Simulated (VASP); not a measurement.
# BP (F-43m) in VASP: further runs

The runs below take BP through single point, with r2SCAN.

Everything below comes from runs of VASP 6.6.1. Logs are shortened: lines on timing, memory, paths and dates and some standing lists are left out, and cuts for length are marked.

**1. The structure**

Symmetry: F-43m, No. 216, cubic system. The conventional cell has a = 4.538 Å, b = 4.538 Å, c = 4.538 Å, α = 90.00°, β = 90.00°, γ = 90.00°. P (site symmetry -43m) has 4 B at 1.97 Å as nearest neighbours. B (site symmetry -43m) has 4 P at 1.97 Å as nearest neighbours.

**2. Single point, r2SCAN**

Input file INCAR:

```
SYSTEM = BP
PREC = Accurate
ENCUT = 400
EDIFF = 1E-7
ISMEAR = 0
SIGMA = 0.05
LREAL = .FALSE.
LASPH = .TRUE.
NELM = 100
ALGO = Normal
ISIF = 2
LWAVE = .FALSE.
LCHARG = .FALSE.
METAGGA = R2SCAN
LMIXTAU = .TRUE.
ADDGRID = .FALSE.
```

Input file KPOINTS:

```
regular mesh
0
G
  5 5 5
  0 0 0
```

Input file POSCAR:

```
BP
1.0
    0.0000000000      2.2690000000      2.2690000000
    2.2690000000      0.0000000000      2.2690000000
    2.2690000000      2.2690000000      0.0000000000
P B
1 1
Direct
    0.7505190000      0.7644060000      0.7695830000
   -0.0083380000     -0.0190460000     -0.0237920000
```

Potentials or basis: VASP PAW PBE potentials, release 64 (P, B).

On the command line:

```
cat potpaw_PBE.64/P/POTCAR potpaw_PBE.64/B/POTCAR > POTCAR
mpirun -np 1 vasp_std > vasp.out
```

OUTCAR:

```text
SYSTEM = BP
   PREC = Accurate
   ENCUT = 400
   EDIFF = 1E-7
   ISMEAR = 0
   LREAL = .FALSE.
   LASPH = .TRUE.
   NELM = 100
   ISIF = 2
   METAGGA = R2SCAN

 Found     63 irreducible k-points:

 Following reciprocal coordinates:
            Coordinates               Weight
  0.000000  0.000000  0.000000      1.000000
  0.200000  0.000000  0.000000      2.000000
  0.000000  0.200000  0.000000      2.000000
  0.000000  0.000000  0.200000      2.000000
  0.200000  0.200000  0.200000      2.000000
  0.400000  0.000000  0.000000      2.000000
   k-points           NKPTS =     63   k-points in BZ     NKDIM =     63   number of bands    NBANDS=      8
   number of dos      NEDOS =    301   number of ions     NIONS =      2
   total plane-waves  NPLWV =  13824
   dimension x,y,z NGX =    24 NGY =   24 NGZ =   24
   dimension x,y,z NGXF=    48 NGYF=   48 NGZF=   48
   ions per type =               1   1
   NGX,Y,Z   is equivalent  to a cutoff of  12.43, 12.43, 12.43 a.u.
   NGXF,Y,Z  is equivalent  to a cutoff of  24.87, 24.87, 24.87 a.u.
 SYSTEM =  BP
   PREC   = accura    normal or accurate (medium, high low for compatibility)
   ISTART =      0    job   : 0-new  1-cont  2-samecut
   ICHARG =      2    charge: 1-file 2-atom 10-const
   ISPIN  =      1    spin polarized calculation?
   LNONCOLLINEAR =      F non collinear calculations
   LSORBIT =      F    spin-orbit coupling
   LASPH  =      T    aspherical Exc in radial PAW
   ENCUT  =  400.0 eV  29.40 Ry    5.42 a.u.   5.23  5.23  5.23*2*pi/ulx,y,z
   NELM   =    100;   NELMIN=  2; NELMDL= -5     # of ELM steps
   EDIFF  = 0.1E-06   stopping-criterion for ELM
   LREAL  =      F    real-space projection
   EDIFFG = 0.1E-05   stopping-criterion for IOM
   NSW    =      0    number of steps for IOM
   IBRION =     -1    ionic relax: 0-MD 1-quasi-New 2-CG
   NFREE  =      0    steps in history (QN), initial steepest desc. (CG)
   ISIF   =      2    stress and relaxation
   ISYM   =      2    0-nonsym 1-usesym 2-fastsym
   POTIM  = 0.5000    time-step for ionic-motion
   TEBEG  =    0.0;   TEEND  =   0.0 temperature during run
   PSTRESS=    0.0 pullay stress
   NELECT =       8.0000    total number of electrons
   NUPDOWN=      -1.0000    fix difference up-down
   EMIN   =  10.00;   EMAX   =-10.00  energy-range for DOS
   EFERMI =   0.00;   METHOD = LEGACY
   ISMEAR =     0;   SIGMA  =   0.05  broadening in eV -4-tet -1-fermi 0-gaus
   EFERMI_NEDOS =   21; number of points for ismear=-14 and -15
   IALGO  =     38    algorithm
   IMIX   =      4    mixing-type and parameters
     AMIX     =   0.40;   BMIX     =  1.00
     AMIX_MAG =   1.60;   BMIX_MAG =  1.00
  volume/ion in A,a.u.               =      11.68        78.83
  Fermi-wavevector in a.u.,A,eV,Ry     =   1.145320  2.164342 17.847562  1.311759
  Thomas-Fermi vector in A             =   2.282009
   LORBIT       =      0    0 simple, 1 ext, 2 COOP (PROOUT), +10 PAW based schemes
   METAGGA = R2SCAN    functional components
   LHFCALC =     F    Hartree Fock is set to
   AEXX    =    0.0000 exact exchange contribution
   IVDW    =     0    specifies the selected vdW correction
   LEPSILON=     F    determine dielectric tensor
   LRPA    =     F    only Hartree local field effects (RPA)
 non-spin polarized calculation
 Gauss-broadening in eV      SIGMA  =   0.05
  energy-cutoff  :      400.00
  volume of cell :       23.36
 maximum number of plane-waves:       432
 NGX is ok and might be reduce to    24
   NGX = 11   NGY = 11   NGZ = 11

 number of electron       8.0000000 magnetization

 Free energy of the ion-electron system (eV)
  ---------------------------------------------------
  ext. energy  EPLUGINS =         0.00000000
  ---------------------------------------------------
  free energy    TOTEN  =       -16.60933850 eV

  energy without entropy =      -16.60851771  energy(sigma->0) =      -16.60892811

 E-fermi :   8.4162     XC(G=0): -11.5019

 val. band max:        8.1965344428   @ k =   0.0000   0.0000   0.0000
 cond. band min:       8.4391919284   @ k =   0.0000   0.4000   0.4000
 fundamental gap:      0.2426574856
 Fermi energy:         8.4162286818

 k-point     1 :       0.0000    0.0000    0.0000
  band No.  band energies     occupation
      1      -8.9399      2.00000
      2       5.3693      2.00000
      3       8.1965      2.00000
      4       8.8568      0.00000
      5       9.9391      0.00000
      6      10.2693      0.00000
      7      12.5218      0.00000
      8      15.1845      0.00000

 k-point     2 :       0.2000    0.0000    0.0000
  band No.  band energies     occupation
      1      -8.2011      2.00000
      2       3.2917      2.00000
      3       5.5886      2.00000
      4       7.6232      2.00000
      5      10.9848      0.00000
      6      11.2063      0.00000
      7      13.7697      0.00000
      8      16.9484      0.00000

 k-point     3 :       0.0000    0.2000    0.0000
  band No.  band energies     occupation
      1      -8.2055      2.00000
      2       3.5497      2.00000
      3       5.3663      2.00000
      4       7.4799      2.00000
      5      10.8656      0.00000
      6      11.3913      0.00000
      7      13.6285      0.00000
      8      16.9507      0.00000

 k-point     4 :       0.0000    0.0000    0.2000
  band No.  band energies     occupation
      1      -8.2073      2.00000
      2       3.6416      2.00000
      3       5.3371      2.00000
      4       7.3577      2.00000
      5      10.9266      0.00000
      6      11.3752      0.00000
      7      13.5601      0.00000
      8      16.9565      0.00000

 k-point     5 :       0.2000    0.2000    0.2000
  band No.  band energies     occupation
      1      -8.1816      2.00000
      2       2.5328      2.00000
      3       6.7067      2.00000
      4       7.1368      2.00000
      5      12.0589      0.00000
      6      12.2233      0.00000
      7      12.6400      0.00000
      8      16.7643      0.00000

 k-point     6 :       0.4000    0.0000    0.0000
  band No.  band energies     occupation
      1      -6.2409      2.00000
      2      -1.0201      2.00000
      3       4.5963      2.00000
      4       6.8268      2.00000
      5      10.7886      0.00000
      6      11.1953      0.00000
      7      14.0269      0.00000
      8      18.0904      0.00000

 [... further k-points ...]

------------------------ aborting loop because EDIFF is reached ----------------------------------------

  FORCE on cell =-STRESS in cart. coord.  units (eV):
  Direction    XX          YY          ZZ          XY          YZ          ZX
  --------------------------------------------------------------------------------------
  -------------------------------------------------------------------------------------
  Total        0.6916266      0.9410120      1.0082895      1.4129131      1.7625974      1.4659063
  in kB       47.4295251     64.5315762     69.1452479     96.8930320    120.8732594    100.5271395
  external PRESSURE =      60.3687831 kB  Pullay stress =       0.0000000 kB

 VOLUME and BASIS-vectors are now :
 -----------------------------------------------------------------------------
  energy-cutoff  :      400.00
  volume of cell :       23.36
      direct lattice vectors                 reciprocal lattice vectors
     0.000000000  2.269000000  2.269000000    -0.220361393  0.220361393  0.220361393
     2.269000000  0.000000000  2.269000000     0.220361393 -0.220361393  0.220361393
     2.269000000  2.269000000  0.000000000     0.220361393  0.220361393 -0.220361393

 POSITION                                       TOTAL-FORCE (eV/Angst)
 -----------------------------------------------------------------------------------
      3.48062      3.44911      3.43736        -3.992103     -3.385542     -3.228646
      4.44080      4.46510      4.47587         3.992103      3.385542      3.228646
 -----------------------------------------------------------------------------------
    total drift:                                0.000167      0.000152      0.000128

  FREE ENERGIE OF THE ION-ELECTRON SYSTEM (eV)
  ---------------------------------------------------
  free  energy   TOTEN  =       -16.6093385046 eV

  energy  without entropy=      -16.6085177124  energy(sigma->0) =      -16.60892811
```

It took 19 s on 1 thread of Intel Xeon 6975P-C (Granite Rapids), shared host; peak memory 0.13 GiB.

The run converged, but some of its settings lie outside the range that counts as converged, so its numbers aren't taken as properties of the crystal.

What came out:

* Free energy: -16.6093 eV
* Pressure: 6.0 GPa
* Largest force: 6.150 eV/Å
* Band gap on the k mesh: none (metal or under the smearing width)

Caveat: the k mesh is coarse (spacing up to 0.48 Å⁻¹), so the values aren't converged; the PAW data sets were made with another functional, which shifts forces and pressure a little.

**3. Single point, r2SCAN**

INCAR, as its differences from that of step 2:

```diff
@@ -2,3 +2,3 @@
 PREC = Accurate
-ENCUT = 400
+ENCUT = 650
 EDIFF = 1E-7
```

Input file KPOINTS:

```
regular mesh
0
G
  4 4 4
  0 0 0
```

Input file POSCAR:

```
BP
1.0
    0.0000000000      2.2690000000      2.2690000000
    2.2690000000      0.0000000000      2.2690000000
    2.2690000000      2.2690000000      0.0000000000
P B
1 1
Direct
    0.7500000000      0.7500000000      0.7500000000
    0.0000000000      0.0000000000      0.0000000000
```

Potentials or basis: VASP PAW PBE potentials, release 64 (P, B).

On the command line:

```
cat potpaw_PBE.64/P/POTCAR potpaw_PBE.64/B/POTCAR > POTCAR
mpirun -np 1 vasp_std > vasp.out
```

Wall time 14 s (1 thread of Intel Xeon 6975P-C (Granite Rapids), shared host); peak memory 0.15 GiB.

The run converged, but some of its settings lie outside the range that counts as converged, so its numbers aren't taken as properties of the crystal.

Results:

```
Free energy            : -17.1417 eV
Pressure               : 0.5 GPa
Band gap on the k mesh : 1.52 eV, indirect (least direct gap 3.63 eV)
```

Caveat: the k mesh is coarse (spacing up to 0.60 Å⁻¹), so the values aren't converged; the PAW data sets were made with another functional, which shifts forces and pressure a little.

**4. Single point, r2SCAN**

INCAR is that of step 3.

KPOINTS is that of step 3.

Input file POSCAR:

```
BP
1.0
    0.0000000000      2.2690000000      2.2690000000
    2.2690000000      0.0000000000      2.2690000000
    2.2690000000      2.2690000000      0.0000000000
P B
1 1
Direct
    0.7505190000      0.7644060000      0.7695830000
   -0.0083380000     -0.0190460000     -0.0237920000
```

On the command line:

```
cat potpaw_PBE.64/P/POTCAR potpaw_PBE.64/B/POTCAR > POTCAR
mpirun -np 1 vasp_std > vasp.out
```

It took 32 s on 1 thread of Intel Xeon 6975P-C (Granite Rapids), shared host; peak memory 0.15 GiB.

These settings aren't checked as converged: the numbers below hold their error.

What came out:

```
Free energy            : -16.4884 eV
Pressure               : 6.6 GPa
Largest force          : 6.128 eV/Å
Band gap on the k mesh : none (metal or under the smearing width)
```

Caveat: the k mesh is coarse (spacing up to 0.60 Å⁻¹), so the values aren't converged; the PAW data sets were made with another functional, which shifts forces and pressure a little.

**5. For comparison**

An earlier run on the cell as given: functional PBEsol; potentials or basis VASP PAW PBE potentials, release 64 (P, B); cutoff 520 eV; k mesh 10 × 10 × 10; occupations fermi-dirac, width 0.05 eV; no spin polarisation.

- Pressure: -1.9 GPa
- Band gap on the k mesh: 1.13 eV, indirect (least direct gap 3.36 eV)
